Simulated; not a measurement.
A plane-wave DFT run (scalar-relativistic PAW potentials unless the input names others): input and command.

```yaml
crystal:
  lattice:
    - [2.8827667353, 0.0, 0.0]
    - [-1.4413833676, 2.496549226, 0.0]
    - [0.0, 0.0, 4.74517875]
  atoms:
    - { symbol: Al, position: [0.6666666667, 0.3333333333, 0.75] }
    - { symbol: Al, position: [0.3333333333, 0.6666666667, 0.25] }
basis:
  ecutwfc: 420
kpoints:
  mp_grid: { grid: [18, 17, 11] }
hamiltonian:
  xc: pbe
  dispersion: d3bj
scf:
  occupations: { method: gaussian, width: 0.15 }
  max_iter: 50
output:
  forces: true
  eigenvalues: true
  stress: true
```

```bash
dft run input.yaml --threads 1 --pin off --max-ram 2560MiB --backend cpu --events-out ev --progress --plain --runs-dir out
```

Abridged log:
```
Pseudopotentials: kind: paw
Pseudopotential: Al, paw, valence charge 3, recommended cutoff 420 eV (normal)
Functional definition: PBE
Crystal: 2 atoms, lattice volume = 34.151 Å³
Basis set: ecut = 420 eV, 663 PW (Γ), exchange–correlation on 40×40×64 points (8 copies of the dense FFT grid, shifted against one another)
Bands: 7, of which v1, the nominal top of the filled ones, is band 3 counted from 1 (2 counted from 0)
Symmetry: 4 space group operations
k-points: 924 of 3366
Initial density: superposition of atomic densities (neutral atoms: chi_scale 0, normalization atom), corrected by the library's trained network
Initial wavefunctions: pseudopotential atomic-orbital guess
Functional: x = pbe(κ = 0.804, μ = 0.21951497), c = pbe(β = 0.06672455)
SCF iter   1: F=—  HF=-1075.588853 eV  |F-HF|=—  |Δ(HF+E_count)|=         —  Δρ=1.77e-3  dr2=1.32e-3  ethr=1.77e-3  ⟨swp⟩=5.1  Hψ=51345  notcnv=0
SCF iter   2: F=—  HF=-1075.588725 eV  |F-HF|=—  |Δ(HF+E_count)|=   1.28e-4  Δρ=1.09e-3  dr2=5.11e-4  ethr=2.20e-5  ⟨swp⟩=1.1  Hψ=13966  notcnv=0
SCF iter   3: F=—  HF=-1075.588591 eV  |F-HF|=—  |Δ(HF+E_count)|=   1.34e-4  Δρ=3.52e-5  dr2=2.99e-7  ethr=8.52e-6  ⟨swp⟩=1.5  Hψ=7280  notcnv=0
SCF iter   4: F=—  HF=-1075.588618 eV  |F-HF|=—  |Δ(HF+E_count)|=   2.71e-5  Δρ=9.96e-6  dr2=2.90e-8  ethr=4.98e-9  ⟨swp⟩=2.0  Hψ=9205  notcnv=0
SCF iter   5: F=-1075.588618 eV  HF=-1075.588618 eV  |F-HF|=3.98e-11  |Δ(HF+E_count)|=   1.31e-9  Δρ=1.47e-6  dr2=4.87e-10  ethr=4.84e-10  ⟨swp⟩=1.5  Hψ=7756  notcnv=0
SCF iter   6: F=-1075.588618 eV  HF=-1075.588618 eV  |F-HF|=0.00e0  |Δ(HF+E_count)|=  4.00e-11  Δρ=1.72e-7  dr2=8.32e-12  ethr=8.12e-12  ⟨swp⟩=1.5  Hψ=20257  notcnv=0
SCF 1 converged in 6 iterations: F = -1075.588618 eV  dr2 = 8.32e-12
SCF converged after 6 iterations
Free energy (F): -1075.588618 eV
Harris-Foulkes:  -1075.588618 eV  (|F-HF|=0.00e0)
Internal energy: -1075.578304 eV  (E = F + TS)
E sigma→0 (E₀):  -1075.583461 eV
Entropy (-TS):   -0.010314 eV (-5.157 meV/atom)
Fermi energy:    7.573001 eV
  E_disp       = -0.649183  (pairwise vdW)
--- Forces (eV/Å), atoms counted from 1 ---
  atom   1  Al     0.00013242     0.00053212     0.00000000
  atom   2  Al    -0.00013242    -0.00053212     0.00000000
--- Stress (GPa, compression-positive) ---
       -5.359687      -0.042315       0.000000
       -0.042315      -5.137094       0.000000
        0.000000       0.000000      -4.387932
  P = ⅓ Tr σ = -4.9616 GPa (-49.616 kbar)
```

Question: What should be changed?

Answer: The fault is a mesh that breaks the symmetry (kpoints.mp_grid.grid: [18, 18, 10] → [18, 17, 11], the first being the value of the sound run). Setting it back cures it. The log, from which this was withheld above, says: «Warning: crystal.symmetry: narrowed to the stabiliser of the k-point mesh — unitary ops 24 → 4; excluded 20 operations that carry a point of the 18×17×11 mesh (shift [0, 0, 0]) off the mesh (the run samples exactly the mesh kpoints.mp_grid names, as under crystal.symmetry.detect: false, and its converged state has the mesh's symmetry, not the crystal's; ε∞ …» The run converged all the same, with an energy at zero smearing 1.71 meV/atom below the reference's, pressure -4.96 GPa, largest force 0.001 eV/Å, no gap on the mesh, so convergence alone doesn't show that an input is right. A reference run from the same start on usual settings converged with pressure -4.96 GPa, largest force 0.000 eV/Å, no gap on the mesh.

Time: 13 s on 1 thread of Intel(R) Xeon(R) Platinum 8259CL CPU @ 2.50GHz (Skylake/Cascade Lake) (shared host), peak memory 0.57 GiB.